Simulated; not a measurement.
# Calculated 209Bi NMR of the central transition for La₃Cu₃Bi₄

Cell: a Materials Project structure (computed, not necessarily an observed phase), taken as it stands.

Space group I-43d (No. 220); a = 10.0827 Å.

| site | Wyckoff | site symmetry | x | y | z |
| --- | --- | --- | --- | --- | --- |
| La | 12b | -4.. | 0.7500 | 0.3750 | 0.5000 |
| Cu | 12a | -4.. | 0.2500 | 0.3750 | 0.0000 |
| Bi | 16c | .3. | 0.9198 | 0.0802 | 0.5802 |

One atom of each set is listed; the run and its k-mesh use a cell of 20 atoms with edges of 8.73, 8.73, 8.73 Å.

Method: Kohn–Sham DFT, r2SCAN, plane waves and PAW, scalar-relativistic, 500 eV cutoff, Γ-centred 4×4×4 k-points, Fermi–Dirac smearing 0.02 eV.

209Bi has I = 9/2 and Q = -516.0 mb (Pyykkö 2018); at 23.5 T its Larmor frequency is ν₀ = 163.6 MHz (from the bare nuclear moment; shielding lowers the observed one by a per cent or two). Only the quadrupole interaction is simulated: positions count from each site's isotropic chemical shift, and shift anisotropy, dipolar and J coupling are left out.

Simulated pattern of one Bi site (static powder, Gaussian broadening 200 kHz):

(offset (kHz), height): (-7236.2, 0), (-6862.4, 7), (-6488.7, 100), (-6115.0, 56), (-5741.3, 42), (-5367.5, 35), (-4993.8, 31), (-4620.1, 29), (-4246.4, 26), (-3872.6, 25), (-3498.9, 24), (-3125.2, 23), (-2751.4, 23), (-2377.7, 22), (-2004.0, 21), (-1630.3, 22), (-1256.5, 21), (-882.8, 21), (-509.1, 21), (-135.3, 21), (238.4, 16), (612.1, 17), (985.8, 18), (1359.6, 19), (1733.3, 20), (2107.0, 22), (2480.7, 25), (2854.5, 29), (3228.2, 40), (3601.9, 71), (3975.7, 5), (4349.4, 0)

(1) Which |C_Q| and η does the pattern imply?

Answers

(1) The pattern spans 10310 kHz before broadening and its centre of gravity is at -1980 kHz, which fixes P_Q; the places of the horns and steps fix η. That gives P_Q = 483 MHz, |C_Q| = 483 MHz and η = 0.00. The sign of C_Q can't be read from the pattern.

An axis of threefold or higher order runs through Bi, so V_zz lies along it and η is zero.

Spin–orbit coupling is left out, which by the program's warning shifts gradients at and beside heavy atoms such as Bi by some per cent, and by up to a factor of two. Newer work puts Q(²⁰⁹Bi) near −420 mb, which would lower these couplings by about a fifth. With a gap of 0.5 eV on this mesh, the gradients can still move by some per cent as the k-mesh gets denser.

The run took 3.1 min of wall time (3 min of CPU time) and 2.2 GiB at its peak, on 1 thread of Intel Xeon Platinum 8375C CPU @ 2.90GHz (Ice Lake) (x86_64; 16 cores open to the job, memory cap 2.5 GiB, no GPU), a shared host with a load of 0.7 a core.
